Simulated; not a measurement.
How much do the gradients of P3N5 depend on the method?

Cell: a computed structure from the Materials Project (it need not be an observed phase).

```cif
data_P3N5
_symmetry_space_group_name_H-M 'C2/c'
_symmetry_Int_Tables_number 15
_cell_length_a 8.1121
_cell_length_b 5.8504
_cell_length_c 9.1636
_cell_angle_alpha 90.000
_cell_angle_beta 115.758
_cell_angle_gamma 90.000
loop_
_atom_site_label
_atom_site_type_symbol
_atom_site_symmetry_multiplicity
_atom_site_Wyckoff_symbol
_atom_site_fract_x
_atom_site_fract_y
_atom_site_fract_z
P1 P 4 e 0.5000 0.0174 0.2500
P2 P 8 f 0.6340 0.7039 0.5552
N7 N 8 f 0.3553 0.1445 0.5998
N8 N 8 f 0.6310 0.1393 0.1912
N13 N 4 a 0.0000 0.0000 0.5000
```

One atom of each set is listed; the run and its k-mesh use a cell of 16 atoms with edges of 5.00, 5.00, 9.16 Å.

First run. Level of theory: DFT, PBE, plane waves and PAW, scalar-relativistic, 420 eV cutoff, Γ-centred 6×6×4 k-points, Fermi–Dirac smearing 0.02 eV.

```
site  V_zz (10²¹ V/m²)     η
  P1             -4.73  0.59
  P2              4.32  0.88
  N7             -7.90  0.03
  N8              6.16  0.17
 N13              7.22  0.42
```

Second run. The same atoms and settings, except that the functional is r2SCAN and the cutoff is 500 eV.

(1) Given the first result, estimate the second.

Answers

(1) 

```tsv
site	V_zz	η	change of V_zz
P1	-4.91	0.56	-0.18
P2	4.62	0.84	+0.30
N7	-8.08	0.04	-0.18
N8	6.19	0.18	+0.03
N13	7.25	0.43	+0.03
```

The largest change of V_zz is on P2, from 4.32 to 4.62. In per cent, |V_zz| changes by +4 to +7 on P, 0 to +2 on N (all sites that start above 0.5).

For the first run: At this cell the PBE pressure is 7 GPa, so with PBE the cell would grow if it were relaxed. The entry's cell may itself be off. The largest force is 0.4 eV/Å, so the atoms aren't at the calculated equilibrium and relaxing them would move these values.

Timing: of two timed runs behind this (inputs of 16 atoms), the shorter took 50 s of wall time and the longer 2 min, on one thread of Arm Neoverse V1. Launch command: `dft run input.yaml --threads 1 --pin off --max-ram 2560MiB --backend cpu --events-out ev --progress --plain --runs-dir out`. The hosts were shared with other jobs. The program was a development build.
